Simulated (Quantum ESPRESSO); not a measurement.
# CaO (Fm-3m) in Quantum ESPRESSO: a series of runs

One crystal, CaO, is run at these levels: PBEsol, r2SCAN; tasks: band structure, single point, equation of state.

All numbers are computed with Quantum ESPRESSO 7.5; they aren't measurements. Logs are shortened: lines on timing, memory, paths and dates and some standing lists are left out, and cuts for length are marked.

### 1 Starting point

It takes space group Fm-3m (No. 225, cubic). The conventional cell has a = 4.807 Å, b = 4.807 Å, c = 4.807 Å, α = 90.00°, β = 90.00°, γ = 90.00°. Around Ca (site symmetry m-3m) lie 6 O at 2.40 Å. O (site symmetry m-3m) is surrounded by 6 Ca at 2.40 Å.

The cell is a database's computed one.

### 2 Band structure, PBEsol

The input, pw.in:

```
&CONTROL
  calculation = 'scf'
  prefix = 'pwscf'
  outdir = './tmp'
  pseudo_dir = './pseudo'
  tprnfor = .true.
  tstress = .true.
  disk_io = 'low'
/
&SYSTEM
  ibrav = 0
  A = 3.39914106
  nat = 2
  ntyp = 2
  ecutwfc = 84
  nbnd = 14
  occupations = 'smearing'
  smearing = 'fd'
  degauss = 0.00367493
/
&ELECTRONS
  conv_thr = 4d-10
  electron_maxstep = 120
  mixing_beta = 0.5
/
ATOMIC_SPECIES
Ca    40.0780 Ca.upf
O     15.9990 O.upf
CELL_PARAMETERS alat
   0.0000000000    0.7071067819    0.7071067819
   0.7071067819    0.0000000000    0.7071067819
   0.7071067819    0.7071067819    0.0000000000
ATOMIC_POSITIONS alat
Ca     0.0000000000    0.0000000000    0.0000000000
O      0.7071067819    0.7071067819    0.7071067819
K_POINTS automatic
10 10 10 0 0 0
```

The input, bands.in:

```
&CONTROL
  calculation = 'bands'
  prefix = 'pwscf'
  outdir = './tmp'
  pseudo_dir = './pseudo'
  disk_io = 'low'
  verbosity = 'high'
/
&SYSTEM
  ibrav = 0
  A = 3.39914106
  nat = 2
  ntyp = 2
  ecutwfc = 84
  nbnd = 14
  occupations = 'smearing'
  smearing = 'fd'
  degauss = 0.00367493
/
&ELECTRONS
  conv_thr = 1d-08
  electron_maxstep = 120
  mixing_beta = 0.5
  diago_full_acc = .true.
/
ATOMIC_SPECIES
Ca    40.0780 Ca.upf
O     15.9990 O.upf
CELL_PARAMETERS alat
   0.0000000000    0.7071067819    0.7071067819
   0.7071067819    0.0000000000    0.7071067819
   0.7071067819    0.7071067819    0.0000000000
ATOMIC_POSITIONS alat
Ca     0.0000000000    0.0000000000    0.0000000000
O      0.7071067819    0.7071067819    0.7071067819
K_POINTS crystal
60
 0.0000000000  0.0000000000  0.0000000000 1
 0.0625000000  0.0000000000  0.0625000000 1
 0.1250000000  0.0000000000  0.1250000000 1
 0.1875000000  0.0000000000  0.1875000000 1
 0.2500000000  0.0000000000  0.2500000000 1
 0.3125000000  0.0000000000  0.3125000000 1
 0.3750000000  0.0000000000  0.3750000000 1
 0.4375000000  0.0000000000  0.4375000000 1
 0.5000000000  0.0000000000  0.5000000000 1
 0.5000000000  0.0625000000  0.5625000000 1
 0.5000000000  0.1250000000  0.6250000000 1
 0.5000000000  0.1875000000  0.6875000000 1
 0.5000000000  0.2500000000  0.7500000000 1
 0.4375000000  0.3125000000  0.7500000000 1
 0.3750000000  0.3750000000  0.7500000000 1
 0.3375000000  0.3375000000  0.6750000000 1
 0.3000000000  0.3000000000  0.6000000000 1
 0.2625000000  0.2625000000  0.5250000000 1
 0.2250000000  0.2250000000  0.4500000000 1
 0.1875000000  0.1875000000  0.3750000000 1
 0.1500000000  0.1500000000  0.3000000000 1
 0.1125000000  0.1125000000  0.2250000000 1
 0.0750000000  0.0750000000  0.1500000000 1
 0.0375000000  0.0375000000  0.0750000000 1
 0.0000000000  0.0000000000  0.0000000000 1
 0.0625000000  0.0625000000  0.0625000000 1
 0.1250000000  0.1250000000  0.1250000000 1
 0.1875000000  0.1875000000  0.1875000000 1
 0.2500000000  0.2500000000  0.2500000000 1
 0.3125000000  0.3125000000  0.3125000000 1
 0.3750000000  0.3750000000  0.3750000000 1
 0.4375000000  0.4375000000  0.4375000000 1
 0.5000000000  0.5000000000  0.5000000000 1
 0.5250000000  0.4500000000  0.5250000000 1
 0.5500000000  0.4000000000  0.5500000000 1
 0.5750000000  0.3500000000  0.5750000000 1
 0.6000000000  0.3000000000  0.6000000000 1
 0.6250000000  0.2500000000  0.6250000000 1
 0.5833333333  0.2500000000  0.6666666667 1
 0.5416666667  0.2500000000  0.7083333333 1
 0.5000000000  0.2500000000  0.7500000000 1
 0.5000000000  0.2857142857  0.7142857143 1
 0.5000000000  0.3214285714  0.6785714286 1
 0.5000000000  0.3571428571  0.6428571429 1
 0.5000000000  0.3928571429  0.6071428571 1
 0.5000000000  0.4285714286  0.5714285714 1
 0.5000000000  0.4642857143  0.5357142857 1
 0.5000000000  0.5000000000  0.5000000000 1
 0.4821428571  0.4821428571  0.5357142857 1
 0.4642857143  0.4642857143  0.5714285714 1
 0.4464285714  0.4464285714  0.6071428571 1
 0.4285714286  0.4285714286  0.6428571429 1
 0.4107142857  0.4107142857  0.6785714286 1
 0.3928571429  0.3928571429  0.7142857143 1
 0.3750000000  0.3750000000  0.7500000000 1
 0.6250000000  0.2500000000  0.6250000000 1
 0.5937500000  0.1875000000  0.5937500000 1
 0.5625000000  0.1250000000  0.5625000000 1
 0.5312500000  0.0625000000  0.5312500000 1
 0.5000000000  0.0000000000  0.5000000000 1
```

Potentials or basis: PseudoDojo 0.4.1 SR PBEsol standard.

Run with:

```sh
> OMP_NUM_THREADS=1 pw.x -in pw.in > pw.out
> OMP_NUM_THREADS=1 pw.x -in bands.in > bands.out
```

pw.out:

```text
This program is part of the open-source Quantum ESPRESSO suite
     for quantum simulation of materials; please cite
         "P. Giannozzi et al., J. Phys.:Condens. Matter 21 395502 (2009);
         "P. Giannozzi et al., J. Phys.:Condens. Matter 29 465901 (2017);
         "P. Giannozzi et al., J. Chem. Phys. 152 154105 (2020);
     in publications or presentations arising from this work. More details at

     Message from routine setup:
     using ibrav=0 with symmetry is DISCOURAGED, use correct ibrav instead

     G-vector sticks info
     --------------------
     sticks:   dense  smooth     PW     G-vecs:    dense   smooth      PW
     Sum         955     955    295                19579    19579    3215

     Using Slab Decomposition

     bravais-lattice index     =            0
     lattice parameter (alat)  =       6.4234  a.u.
     unit-cell volume          =     187.4084 (a.u.)^3
     number of atoms/cell      =            2
     number of atomic types    =            2
     number of electrons       =        16.00
     number of Kohn-Sham states=           14
     kinetic-energy cutoff     =      84.0000  Ry
     charge density cutoff     =     336.0000  Ry
     scf convergence threshold =      4.0E-10
     mixing beta               =       0.5000
     number of iterations used =            8  plain     mixing
     Exchange-correlation= PBESOL
                           (   1   4  10   8   0   0   0)

     celldm(1)=   6.423446  celldm(2)=   0.000000  celldm(3)=   0.000000
     celldm(4)=   0.000000  celldm(5)=   0.000000  celldm(6)=   0.000000

[... 8 lines left out ...]
               b(3) = (  0.707107  0.707107 -0.707107 )

     PseudoPot. # 1 for Ca read from file:
     Ca.upf
     Pseudo is Norm-conserving + core correction, Zval = 10.0
     Generated using ONCVPSP code by D. R. Hamann
     Using radial grid of 1746 points,  6 beta functions with:
                l(1) =   0
                l(2) =   0
                l(3) =   1
                l(4) =   1
                l(5) =   2
                l(6) =   2

     PseudoPot. # 2 for O  read from file:
     O.upf
     Pseudo is Norm-conserving + core correction, Zval =  6.0
     Generated using ONCVPSP code by D. R. Hamann
     Using radial grid of  936 points,  5 beta functions with:
                l(1) =   0
                l(2) =   0
                l(3) =   1
                l(4) =   1
                l(5) =   2

     atomic species   valence    mass     pseudopotential
     Ca               10.00    40.07800     Ca( 1.00)
     O                 6.00    15.99900     O ( 1.00)

     48 Sym. Ops., with inversion, found

   Cartesian axes

     site n.     atom                  positions (alat units)
         1        Ca     tau(   1) = (   0.0000000   0.0000000   0.0000000  )
         2        O      tau(   2) = (   0.7071068   0.7071068   0.7071068  )

     number of k points=    47  Fermi-Dirac smearing, width (Ry)=  0.0037
                       cart. coord. in units 2pi/alat
        k(    1) = (   0.0000000   0.0000000   0.0000000), wk =   0.0020000
        k(    2) = (   0.0707107   0.0707107  -0.0707107), wk =   0.0160000
        k(    3) = (   0.1414214   0.1414214  -0.1414214), wk =   0.0160000
        k(    4) = (   0.2121320   0.2121320  -0.2121320), wk =   0.0160000
        k(    5) = (   0.2828427   0.2828427  -0.2828427), wk =   0.0160000
        k(    6) = (  -0.3535534  -0.3535534   0.3535534), wk =   0.0080000
[... 39 lines left out ...]
        k(   46) = (  -0.0707107  -0.3535534   0.6363961), wk =   0.0480000
        k(   47) = (  -0.7071068   0.2828427   0.0000000), wk =   0.0240000

     Dense  grid:    19579 G-vectors     FFT dimensions: (  40,  40,  40)

     Initial potential from superposition of free atoms

     starting charge      15.9953, renormalised to      16.0000
     Starting wfcs are    9 randomized atomic wfcs +    5 random wfcs

     Self-consistent Calculation

     iteration #  1     ecut=    84.00 Ry     beta= 0.50
     Davidson diagonalization with overlap
     ethr =  1.00E-02,  avg # of iterations =  8.1

     total energy              =    -110.37829868 Ry
     estimated scf accuracy    <       0.43698567 Ry

     iteration #  2     ecut=    84.00 Ry     beta= 0.50
     Davidson diagonalization with overlap
     ethr =  2.73E-03,  avg # of iterations =  2.2
[... 50 lines left out ...]
     total energy              =    -110.53965345 Ry
     estimated scf accuracy    <          6.0E-10 Ry

     iteration # 10     ecut=    84.00 Ry     beta= 0.50
     Davidson diagonalization with overlap
     ethr =  3.73E-12,  avg # of iterations =  2.0

     End of self-consistent calculation

          k = 0.0000 0.0000 0.0000 (  2421 PWs)   bands (ev):

   -29.7730 -10.6097 -10.6097 -10.6097  -7.7554   7.6311   7.6311   7.6311
    12.2225  13.8397  13.8397  13.8397  15.3706  15.3706

          k = 0.0707 0.0707-0.0707 (  2439 PWs)   bands (ev):

   -29.7630 -10.7544 -10.6151 -10.6151  -7.6041   7.2630   7.4918   7.4918
    12.6849  13.7987  14.0127  14.0127  15.6122  15.6122

          k = 0.1414 0.1414-0.1414 (  2451 PWs)   bands (ev):
[... 51 lines left out ...]
   -29.6888 -11.4906 -10.7181 -10.6422  -6.8116   5.5108   6.5987   6.8043
    13.9683  15.0758  15.2163  15.8693  17.3027  17.6015

          k =-0.0707-0.2121 0.2121 (  2449 PWs)   bands (ev):

   -29.7194 -11.2164 -10.6953 -10.6214  -7.0965   6.0872   6.8810   7.1659
    13.6512  14.2233  14.5799  15.2143  16.4342  16.8969

          k = 0.0000-0.1414 0.1414 (  2451 PWs)   bands (ev):

   -29.7477 -10.9285 -10.6559 -10.6110  -7.4060   6.7554   7.2236   7.4503
    13.2595  13.6402  14.1409  14.5559  15.8097  16.1551

          k = 0.2828 0.0000-0.0000 (  2449 PWs)   bands (ev):

   -29.7252 -11.0359 -10.6906 -10.6906  -7.2771   6.1649   7.3930   7.3930
    12.6827  13.6778  15.1595  15.1595  15.7461  17.1093

          k = 0.3536 0.0707-0.0707 (  2450 PWs)   bands (ev):
[... 16 lines left out ...]
   -29.6543 -11.5469 -10.8558 -10.7013  -6.7760   5.4550   6.5113   6.5379
    14.3166  14.7366  16.0945  16.5684  17.9826  19.2943

          k =-0.0707-0.3536 0.3536 (  2433 PWs)   bands (ev):

   -29.6683 -11.4836 -10.8521 -10.6663  -6.8005   5.4877   6.5160   6.7352
    14.1246  14.8927  15.5345  16.1208  17.9613  18.4589

          k = 0.0000-0.2828 0.2828 (  2435 PWs)   bands (ev):

   -29.6932 -11.3609 -10.7907 -10.6357  -6.9192   5.7088   6.6418   7.0057
    13.7409  14.7097  14.9601  15.7821  17.2451  17.5442

          k = 0.4243-0.0000 0.0000 (  2433 PWs)   bands (ev):

   -29.6828 -11.2073 -10.7627 -10.7627  -7.2230   5.8747   7.2874   7.2874
    11.9057  14.6264  16.1113  16.2250  16.2250  18.0096

          k = 0.4950 0.0707-0.0707 (  2429 PWs)   bands (ev):

   -29.6623 -11.2704 -10.8141 -10.7862  -7.2261   5.9361   7.0726   7.1753
    11.8703  15.2240  16.4355  16.5213  16.6676  18.3827

          k =-0.1414-0.5657 0.5657 (  2432 PWs)   bands (ev):
[... 21 lines left out ...]
   -29.6390 -11.2240 -10.8986 -10.8265  -7.4044   6.2619   7.0430   7.1702
    11.5260  15.7517  16.6901  16.7513  17.0908  19.0293

          k =-0.0000-0.5657 0.5657 (  2428 PWs)   bands (ev):

   -29.6365 -11.1575 -11.0867 -10.8008  -7.2460   6.3695   6.5457   6.9652
    12.2270  15.9820  16.0950  16.8961  17.1493  20.1071

          k =-0.7071 0.0000 0.0000 (  2450 PWs)   bands (ev):

   -29.6359 -11.2281 -10.8432 -10.8432  -7.5125   6.3127   7.2539   7.2539
    11.1929  15.6852  16.5605  17.2213  17.2213  18.7219

          k = 0.2828 0.1414 0.0000 (  2454 PWs)   bands (ev):

   -29.7163 -11.1708 -10.7183 -10.6484  -7.1419   6.0449   7.0283   7.2598
    13.0853  14.1098  14.9974  15.3719  16.1635  17.2053

          k = 0.3536 0.2121-0.0707 (  2444 PWs)   bands (ev):

   -29.6880 -11.3781 -10.7696 -10.6672  -6.9370   5.6874   6.7077   6.9822
    13.2837  14.8721  15.4934  15.8972  16.9426  17.8626

          k =-0.2828-0.4243 0.5657 (  2435 PWs)   bands (ev):
[... 21 lines left out ...]
   -29.6462 -11.4115 -10.9166 -10.7743  -6.9451   5.8109   6.4940   6.6816
    13.5321  14.8677  16.4093  16.6329  17.6945  19.8841

          k =-0.0707-0.3536 0.4950 (  2440 PWs)   bands (ev):

   -29.6494 -11.4220 -10.9372 -10.7428  -6.8932   5.7021   6.5452   6.6123
    14.1373  14.4028  16.3009  16.3852  17.8722  19.8783

          k = 0.0000-0.2828 0.4243 (  2435 PWs)   bands (ev):

   -29.6654 -11.4145 -10.8797 -10.6982  -6.8890   5.6320   6.5728   6.8130
    13.5500  14.9504  15.9250  16.0551  17.6743  18.7111

          k =-0.1414-0.5657 0.7071 (  2432 PWs)   bands (ev):

   -29.6472 -11.2593 -10.8572 -10.8432  -7.2632   6.0988   6.9368   7.0615
    11.9214  15.5719  16.3816  16.8519  16.9479  18.9341

          k =-0.0707-0.4950 0.6364 (  2432 PWs)   bands (ev):

   -29.6384 -11.2155 -10.9966 -10.8471  -7.1892   6.2595   6.5841   6.8755
    12.5003  15.4872  16.1055  17.0345  17.2991  20.0112

          k =-0.0000-0.4243 0.5657 (  2436 PWs)   bands (ev):

   -29.6392 -11.2477 -11.0659 -10.8037  -7.0448   6.0809   6.4811   6.6915
    13.4164  14.7591  16.2133  16.8030  17.6693  21.2237

          k =-0.7071 0.1414 0.0000 (  2428 PWs)   bands (ev):

   -29.6356 -11.1922 -10.9180 -10.8808  -7.3725   6.3412   6.9175   7.0500
    11.7543  15.8698  16.2889  16.9078  17.2233  19.5655

          k =-0.1414-0.4243 0.7071 (  2428 PWs)   bands (ev):

   -29.6433 -11.2932 -10.9512 -10.8416  -7.0500   6.0126   6.5859   6.7220
    13.2211  14.8248  16.1285  16.8760  17.5934  20.0166

          k =-0.0707-0.3536 0.6364 (  2438 PWs)   bands (ev):

   -29.6380 -11.2322 -11.0037 -10.8867  -7.0587   6.1336   6.5467   6.6139
    13.9749  13.9881  16.1503  17.0369  17.6906  21.1522

          k =-0.7071 0.2828 0.0000 (  2438 PWs)   bands (ev):

   -29.6350 -11.0973 -11.0293 -10.9784  -7.1525   6.4191   6.4538   6.6992
    13.0948  14.7267  16.0230  17.2266  17.5442  20.9359

     the Fermi energy is     8.7245 ev

!    total energy              =    -110.53965345 Ry
     estimated scf accuracy    <          2.7E-11 Ry
     smearing contrib. (-TS)   =      -0.00000000 Ry
     internal energy E=F+TS    =    -110.53965345 Ry

     The total energy is F=E-TS. E is the sum of the following terms:
     one-electron contribution =     -25.09426503 Ry
     hartree contribution      =      20.53651315 Ry
     xc contribution           =     -22.94591596 Ry
     ewald contribution        =     -83.03598561 Ry

     convergence has been achieved in  10 iterations

     Forces acting on atoms (cartesian axes, Ry/au):

     atom    1 type  1   force =    -0.00000000    0.00000000   -0.00000000
     atom    2 type  2   force =     0.00000000   -0.00000000    0.00000000

     Total force =     0.000000     Total SCF correction =     0.000000

     Computing stress (Cartesian axis) and pressure

          total   stress  (Ry/bohr**3)                   (kbar)     P=      -30.11
  -0.00020470   0.00000000   0.00000000          -30.11        0.00        0.00
   0.00000000  -0.00020470   0.00000000            0.00      -30.11        0.00
   0.00000000   0.00000000  -0.00020470            0.00        0.00      -30.11

=------------------------------------------------------------------------------=
   JOB DONE.
=------------------------------------------------------------------------------=
```

It took 55 s on 1 thread of Arm Neoverse V1, shared host; peak memory 0.09 GiB.

Results:

```
Free energy             : -1503.9686 eV
Pressure                : -3.0 GPa
Band gap on the k mesh  : 3.56 eV, indirect (least direct gap 3.94 eV)
Band gap along the path : 3.56 eV, indirect (least direct gap 3.94 eV)
```

Levels at the corners of the path, in eV from the valence-band top:
| point | band 5 | band 6 | band 7 | band 8 | band 9 | band 10 | band 11 | band 12 |
| --- | --- | --- | --- | --- | --- | --- | --- | --- |
| Γ | -15.39 | 0.00 | 0.00 | 0.00 | 4.59 | 6.21 | 6.21 | 6.21 |
| X | -15.14 | -1.32 | -0.38 | -0.38 | 3.56 | 8.05 | 8.93 | 9.59 |
| W | -14.75 | -1.29 | -1.07 | -1.07 | 6.27 | 6.27 | 8.41 | 9.60 |
| K | -14.77 | -1.35 | -1.23 | -0.79 | 5.07 | 7.97 | 8.58 | 9.09 |
| Γ | -15.39 | 0.00 | 0.00 | 0.00 | 4.59 | 6.21 | 6.21 | 6.21 |
| L | -14.17 | -2.67 | -1.20 | -1.20 | 7.02 | 8.34 | 8.38 | 8.38 |
| U | -14.77 | -1.35 | -1.23 | -0.79 | 5.07 | 7.97 | 8.58 | 9.09 |
| W | -14.75 | -1.29 | -1.07 | -1.07 | 6.27 | 6.27 | 8.41 | 9.60 |
| L | -14.17 | -2.67 | -1.20 | -1.20 | 7.02 | 8.34 | 8.38 | 8.38 |
| K | -14.77 | -1.35 | -1.23 | -0.79 | 5.07 | 7.97 | 8.58 | 9.09 |
| U | -14.77 | -1.35 | -1.23 | -0.79 | 5.07 | 7.97 | 8.58 | 9.09 |
| X | -15.14 | -1.32 | -0.38 | -0.38 | 3.56 | 8.05 | 8.93 | 9.59 |

[end of part 1 of 2]
